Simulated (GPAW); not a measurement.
# SnSe (Fm-3m) in GPAW: a series of runs, part 2 of 2

GPAW 26.7.0. Earlier steps stand in the parts before.

### Step 4. Relaxation of cell and atoms, PBEsol+D3(BJ)

Contents of run.py:

```python
from ase.calculators.mixing import SumCalculator
from ase.filters import FrechetCellFilter
from ase.io import read, write
from ase.optimize import BFGS
from dftd3.ase import DFTD3
from gpaw import GPAW, PW, setup_paths

setup_paths.insert(0, '.')

atoms = read('POSCAR')

calc = GPAW(mode=PW(600),
            xc='PBEsol',
            kpts={'size': (8, 8, 8), 'gamma': True},
            occupations={'name': 'fermi-dirac', 'width': 0.05},
            nbands=19,
            convergence={'density': 1e-05, 'forces': 0.0001},
            maxiter=150,
            txt='gpaw.txt')
atoms.calc = SumCalculator([calc, DFTD3(method='pbesol', damping='d3bj')])
opt = BFGS(FrechetCellFilter(atoms), trajectory='relax.traj', logfile='-')
done = opt.run(fmax=0.02, steps=100)
calc.write('gs.gpw')
write('result.traj', atoms)
print('Converged:', done)
print('Cell:', atoms.cell.cellpar().round(4))
print('Volume:', round(atoms.get_volume(), 4))
print(atoms.get_scaled_positions().round(5))
```

Contents of POSCAR:

```
SnSe
1.0
    0.0000000000      3.0100000000      3.0100000000
    3.0100000000      0.0000000000      3.0100000000
    3.0100000000      3.0100000000      0.0000000000
Sn Se
1 1
Direct
    0.0000000000      0.0000000000      0.0000000000
    0.5000000000      0.5000000000      0.5000000000
```

Potentials or basis: PAW data sets generated in the run's folder for this functional, pw.

Started as:

```sh
> gpaw-setup -f PBEsol Se Sn
> OMP_NUM_THREADS=1 python run.py
```

Results (log left out):

- Free energy: -9.8737 eV
- Relaxed volume: 25.23 Å³/atom
- Relaxed cell: a = 4.148 Å, b = 4.148 Å, c = 4.148 Å, α = 60.00°, β = 60.00°, γ = 60.00°
- Space group after relaxing (to 0.05 Å): Fm-3m (No. 225)
- Energy gained by relaxing: 27.6 meV/atom
- Ionic steps: 4
- Pressure after relaxing: 0.0 GPa
- Band gap on the k mesh: 0.73 eV, indirect (least direct gap 0.92 eV)
- Dispersion energy per atom: -0.356 eV

The path:
```
step  energy change (eV)  largest force (eV/Å)  pressure (GPa)  volume (Å³)
   1              0.0000                0.0000           -4.05        54.54
   2             -0.0185                0.0000           -3.39        53.74
   3             -0.0547                0.0000            0.40        50.12
   4             -0.0552                0.0000           -0.03        50.47
```

Final structure:
```
CELL_PARAMETERS angstrom
0.00000 2.93314 2.93314
2.93314 0.00000 2.93314
2.93314 2.93314 0.00000
ATOMIC_POSITIONS crystal
Sn 0.00000 0.00000 0.00000
Se 0.50000 0.50000 0.50000
```

Levels at points of the mesh, in eV from the valence-band top:
| k point | band 8 | band 9 | band 10 | band 11 | band 12 | band 13 |
| --- | --- | --- | --- | --- | --- | --- |
| (0.00, 0.00, 0.00) | -2.35 | -2.35 | -2.35 | 4.65 | 4.65 | 4.65 |
| (0.50, 0.50, 0.00) | -5.97 | -3.96 | -3.96 | 2.73 | 5.83 | 5.83 |
| (0.50, 0.50, 0.50) | -2.08 | -2.08 | -0.08 | 0.95 | 1.22 | 1.22 |

Caveat: the real-space grid changes only in steps as the cell moves; spin-orbit coupling is left out, which moves the levels of the heavy elements.

### Step 5. Relaxation of cell and atoms, PBEsol+D4

Changes to run.py since step 4:

```diff
@@ -3,4 +3,4 @@
 from ase.io import read, write
-from ase.optimize import BFGS
-from dftd3.ase import DFTD3
+from ase.optimize import FIRE
+from dftd4.ase import DFTD4
 from gpaw import GPAW, PW, setup_paths
@@ -19,5 +19,5 @@
             txt='gpaw.txt')
-atoms.calc = SumCalculator([calc, DFTD3(method='pbesol', damping='d3bj')])
-opt = BFGS(FrechetCellFilter(atoms), trajectory='relax.traj', logfile='-')
-done = opt.run(fmax=0.02, steps=100)
+atoms.calc = SumCalculator([calc, DFTD4(method='pbesol')])
+opt = FIRE(FrechetCellFilter(atoms), trajectory='relax.traj', logfile='-')
+done = opt.run(fmax=0.02, steps=40)
 calc.write('gs.gpw')
```

POSCAR is that of step 4.

Started as:

```sh
> gpaw-setup -f PBEsol Se Sn
> OMP_NUM_THREADS=1 python run.py
```

Results (log left out):

- Free energy: -9.6429 eV
- Relaxed volume: 25.52 Å³/atom
- Relaxed cell: a = 4.164 Å, b = 4.164 Å, c = 4.164 Å, α = 60.00°, β = 60.00°, γ = 60.00°
- Space group after relaxing (to 0.05 Å): Fm-3m (No. 225)
- Energy gained by relaxing: 18.7 meV/atom
- Ionic steps: 11
- Pressure after relaxing: 0.1 GPa
- Band gap on the k mesh: 0.75 eV, indirect (least direct gap 0.92 eV)
- Dispersion energy per atom: -0.237 eV

The path:
```
step  energy change (eV)  largest force (eV/Å)  pressure (GPa)  volume (Å³)
   1              0.0000                0.0000           -3.29        54.54
   2             -0.0089                0.0000           -2.94        54.09
   3             -0.0225                0.0000           -2.20        53.24
   4             -0.0340                0.0000           -1.10        52.11
   5             -0.0371                0.0000            0.29        50.88
   6             -0.0371                0.0000            0.28        50.89
   7             -0.0371                0.0000            0.26        50.91
   8             -0.0372                0.0000            0.23        50.93
   9             -0.0372                0.0000            0.19        50.96
  10             -0.0373                0.0000            0.15        51.00
  11             -0.0373                0.0000            0.10        51.04
```

Final structure:
```yaml
crystal:
  lattice:
    - [0.00000, 2.94423, 2.94423]
    - [2.94423, 0.00000, 2.94423]
    - [2.94423, 2.94423, 0.00000]
  atoms:
    - { symbol: Sn, position: [0.00000, 0.00000, 0.00000] }
    - { symbol: Se, position: [0.50000, 0.50000, 0.50000] }
```

Levels at points of the mesh, in eV from the valence-band top:
```
           k point  band 7  band 8  band 9  band 10  band 11  band 12  band 13  band 14
(0.00, 0.00, 0.00)   -4.77   -2.29   -2.29    -2.29     4.63     4.63     4.63     5.83
(0.50, 0.00, 0.00)   -8.33   -2.02   -2.02    -0.04     0.93     1.26     1.26     8.41
(0.50, 0.50, 0.00)   -5.94   -5.88   -3.88    -3.88     2.79     5.79     5.79     6.45
(0.50, 0.50, 0.50)   -8.33   -2.02   -2.02    -0.04     0.93     1.26     1.26     8.41
```

Caveat: the real-space grid changes only in steps as the cell moves; spin-orbit coupling is left out, which moves the levels of the heavy elements.

### Step 6. Relaxation of cell and atoms, RPBE+D3(BJ)

Contents of run.py:

```python
from ase.calculators.mixing import SumCalculator
from ase.filters import FrechetCellFilter
from ase.io import read, write
from ase.optimize import BFGS
from dftd3.ase import DFTD3
from gpaw import GPAW, PW

atoms = read('SnSe.xyz')

calc = GPAW(mode=PW(600),
            xc='RPBE',
            kpts={'size': (8, 8, 8), 'gamma': True},
            occupations={'name': 'fermi-dirac', 'width': 0.05},
            nbands=19,
            convergence={'density': 1e-05, 'forces': 0.0001},
            maxiter=150,
            txt='gpaw.txt')
atoms.calc = SumCalculator([calc, DFTD3(method='rpbe', damping='d3bj')])
opt = BFGS(FrechetCellFilter(atoms), trajectory='relax.traj', logfile='-')
done = opt.run(fmax=0.05, steps=60)
calc.write('gs.gpw')
write('result.traj', atoms)
print('Converged:', done)
print('Cell:', atoms.cell.cellpar().round(4))
print('Volume:', round(atoms.get_volume(), 4))
print(atoms.get_scaled_positions().round(5))
```

Contents of SnSe.xyz:

```xyz
2
Lattice="0.0000000000 3.0100000000 3.0100000000 3.0100000000 0.0000000000 3.0100000000 3.0100000000 3.0100000000 0.0000000000" Properties=species:S:1:pos:R:3 pbc="T T T"
Sn     0.0000000000      0.0000000000      0.0000000000
Se     3.0100000000      3.0100000000      3.0100000000
```

Potentials or basis: the program's PAW data sets (release 1.2.1) made for this functional, pw.

Started as:

```sh
> OMP_NUM_THREADS=1 python run.py
```

The run converged. Its results:

- Free energy: -11.1700 eV
- Relaxed volume: 22.22 Å³/atom
- Relaxed cell: a = 3.976 Å, b = 3.976 Å, c = 3.976 Å, α = 60.00°, β = 60.00°, γ = 60.00°
- Space group after relaxing (to 0.05 Å): Fm-3m (No. 225)
- Energy gained by relaxing: 208.4 meV/atom
- Ionic steps: 5
- Pressure after relaxing: -0.1 GPa
- Band gap on the k mesh: 0.55 eV, indirect (least direct gap 0.64 eV)
- Dispersion energy per atom: -2.037 eV

Step by step:
```tsv
step	energy change (eV)	largest force (eV/Å)	pressure (GPa)	volume (Å³)
1	0.0000	0.0000	-10.94	54.54
2	-0.1375	0.0000	-9.65	52.41
3	-0.3778	0.0000	5.31	41.98
4	-0.4154	0.0000	-0.95	44.93
5	-0.4169	0.0000	-0.06	44.44
```

Final structure:
```
Sn Se
1.0
     0.00000    2.81128    2.81128
     2.81128    0.00000    2.81128
     2.81128    2.81128    0.00000
Sn Se
1 1
Direct
  0.00000 0.00000 0.00000
  0.50000 0.50000 0.50000
```

Levels at points of the mesh, in eV from the valence-band top:
| k point | band 7 | band 8 | band 9 | band 10 | band 11 | band 12 | band 13 | band 14 |
| --- | --- | --- | --- | --- | --- | --- | --- | --- |
| (0.00, 0.00, 0.00) | -4.50 | -3.18 | -3.18 | -3.18 | 4.83 | 4.83 | 4.83 | 5.25 |
| (0.50, 0.50, 0.00) | -7.37 | -6.35 | -5.05 | -5.05 | 1.95 | 6.30 | 6.30 | 7.10 |
| (0.50, 0.50, 0.50) | -9.59 | -2.86 | -2.86 | -0.46 | 0.74 | 0.74 | 1.20 | 8.57 |

Caveat: the real-space grid changes only in steps as the cell moves; the volume moved by over 15 % at a fixed basis, so the end points are rough; spin-orbit coupling is left out, which moves the levels of the heavy elements; the volume moved by -19 % from the deposited cell, more than functionals usually miss. A k mesh can miss the band edges.

### Step 7. Summary

```tsv
level	potentials or basis	cell	optimizer	fmax	max steps	target pressure	gap on the mesh (eV)	pressure (GPa)	relaxed volume (Å³/atom)
RPBE	the program's PAW data sets (release 1.2.1) made for this functional, pw	relaxed	BFGS	0.05 eV/Å	60	-	0.35	0.1	28.58
revPBE	the program's PAW data sets (release 1.2.1) made for this functional, pw	relaxed to 10 GPa	BFGS	0.02 eV/Å	100	10 GPa	0.72	9.9	-
PBEsol+D3(BJ)	PAW data sets generated in the run's folder for this functional, pw	relaxed	BFGS	0.02 eV/Å	100	-	0.73	0.0	25.23
PBEsol+D4	PAW data sets generated in the run's folder for this functional, pw	relaxed	FIRE	0.02 eV/Å	40	-	0.75	0.1	25.52
RPBE+D3(BJ)	the program's PAW data sets (release 1.2.1) made for this functional, pw	relaxed	BFGS	0.05 eV/Å	60	-	0.55	-0.1	22.22
```

Alike in all rows: task relaxation of cell and atoms; no spin polarisation; k mesh 8 × 8 × 8; cutoff (eV) 600; smearing fermi-dirac 0.05 eV.

Caveats: the real-space grid changes only in steps as the cell moves; spin-orbit coupling is left out, which moves the levels of the heavy elements; the volume moved by over 15 % at a fixed basis, so the end points are rough (some runs); the volume moved by -19 % from the deposited cell, more than functionals usually miss (some runs).

Total energies depend on the potentials used, so only differences within one code and one set of settings carry meaning.
